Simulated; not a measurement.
**Structure relaxation of Ba2H6Ru**

Method: DFT PBE, scalar-relativistic, plane waves, PAW. Cutoff 420 eV, Γ-centred k mesh, Gaussian smearing, no spin polarisation in the final step.

This is the end of a relaxation of cell and atoms.

```xyz
9
Lattice="0.0000 4.0279 4.0279 4.0279 0.0000 4.0279 4.0279 4.0279 0.0000" Properties=species:S:1:pos:R:3 pbc="T T T"
Ba    6.0419    6.0419    6.0419
Ba    2.0140    2.0140    2.0140
H     4.0279    4.0279    6.3223
H     4.0279    1.7336    4.0279
H     1.7336    4.0279    4.0279
H     4.0279    4.0279    1.7336
H     4.0279    6.3223    4.0279
H     6.3223    4.0279    4.0279
Ru    0.0000    0.0000    0.0000
```

Energies over the elements count from the elements' standard structures at the same level (H₂ as a molecule), with no empirical corrections.

(1) What space group does it have?

(2) How far does it lie from the elements in energy?

(3) Is it a metal?

Answers

(1) Fm-3m (No. 225). Conventional cell: a = 8.056 Å. Ba is coordinated by 12 H at 2.86 Å; H is coordinated by 1 Ru at 1.73 Å; around Ru lie 6 H at 1.73 Å.

(2) -0.551 eV/atom.

(3) No, the gap on the 6×6×6 mesh is 1.83 eV.

The final run used a 6×6×6 mesh on its 9-atom cell and 0.02 eV smearing.

Cost: 2 runs of about 0.39 core-minutes in all, on Arm Neoverse V2 (shared hosts).